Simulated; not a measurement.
**AlGaN₂: the gap under pressure**

AlGaN₂, P3m1, a = 3.119 Å, c = 5.052 Å. The structure is a Materials Project entry; whether it is the stable form wasn't checked. The program: LDA, PAW, 420 eV, Γ-centred 12×12×6 mesh on 4 atoms, Gaussian smearing 0.02 eV; no spin polarisation. Cell and atoms are relaxed at each pressure, and no other structure is tried, so the rows at high pressure may lie past a change of phase. The gap is sought over the whole zone. The pressures are the targets, met within 0.06 GPa.

| P (GPa) | gap y (eV) |
| --- | --- |
| -3.0 | ? |
| 0.0 | 3.087 |
| 3.0 | 3.191 |
| 8.0 | 3.354 |
| 15.0 | 3.560 |
| 30.0 | 3.942 |
| 60.0 | 4.548 |

Question: Fit y = E0 + αP + βP² to the other rows and predict the missing gap.

Answer: Least squares on the rows shown. y = 3.0936 + 0.032851 P − 0.00014392 P². So α = 32.9 meV/GPa at zero pressure. With a term in P³ added, the coefficient of P becomes 0.03532, 8 % more, which shows how far this figure hangs on the form. At P = -3.0 the fit asked for gives 2.994 eV. The run gave 2.974 eV, so the fit is 0.020 eV too high, 1.3 % of the span of the series, against an rms of 0.006 eV on the fitted rows. The row lies outside the fitted range. With a term in P³ added, a fit to the same known rows predicts 2.979 eV, so most of the miss is curvature that the known rows already hold.

Semilocal functionals give gaps under the measured ones; changes of the gap mostly carry over better.

Run times: 13 of the runs behind this (inputs of 4 atoms) needed 5 to 27 s of wall time each (median 12 s), on one thread of Intel Xeon 6975P-C (Granite Rapids). For example: LDA cell relaxation, 27 s. Launch command of the longest: `dft run input.yaml --threads 1 --pin off --max-ram 3072MiB --backend cpu --events-out ev --progress --plain --runs-dir out`. The hosts were shared, and the program was a development build.
